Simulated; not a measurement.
Set up this calculation, as the native input.

* Task: single point
* Functional: PBE
* Potentials or basis: all-electron LAPW, scalar-relativistic
* Cutoff: 345 eV (chosen from the basis error)
* Basis error allowed: 0.001 eV/atom
* k mesh: 10 × 10 × 6
* Occupations: fermi-dirac, width 0.05 eV
* Spin: no spin polarisation

Ti2O:

```
Ti O
1.0
     2.91940    0.00000    0.00000
    -1.45970    2.52827    0.00000
     0.00000    0.00000    4.71300
Ti O
2 1
Direct
  0.33333 0.66667 0.72126
  0.66667 0.33333 0.27874
  0.00000 0.00000 0.00000
```

The input as run:

input.yaml

```yaml
crystal:
  lattice:
    - [2.9194, 0.0, 0.0]
    - [-1.4597, 2.5282745638, 0.0]
    - [0.0, 0.0, 4.713]
  atoms:
    - { symbol: Ti, position: [0.3333333333, 0.6666666667, 0.72126] }
    - { symbol: Ti, position: [0.6666666667, 0.3333333333, 0.27874] }
    - { symbol: O, position: [0.0, 0.0, 0.0] }
kpoints:
  mp_grid: { grid: [10, 10, 6] }
scf:
  occupations: { method: fermi_dirac, width: 0.05 }
hamiltonian:
  xc: pbe
  pseudopotentials: { kind: all_electron, lapw: { basis_error: 0.001 } }
output:
  forces: true
  stress: true
  eigenvalues: true
  populations: true
```

Potentials or basis: all-electron LAPW, scalar-relativistic.

Run with:

```bash
$ dft run input.yaml --threads 2 --pin off --max-ram 5120MiB --backend cpu --events-out ev --progress --plain --runs-dir out
```

It gave:

The pressure is 11.9 GPa. The largest force is 1.111 eV/Å. The band gap on the k mesh is none (metal or under the smearing width). The loewdin charges are Ti +0.48; O -0.73 e.

Caveat: the atomic charges don't sum to the cell's charge; semilocal functionals often make such compounds metallic where correlation or magnetic order opens a gap, which also shifts bond lengths; forces of over 1 eV/Å show positions far from the minimum, so gaps and moduli don't describe the material at rest.

Wall time 16 s on 2 threads of Arm Neoverse V1, on a shared host, peak memory 0.45 GiB.
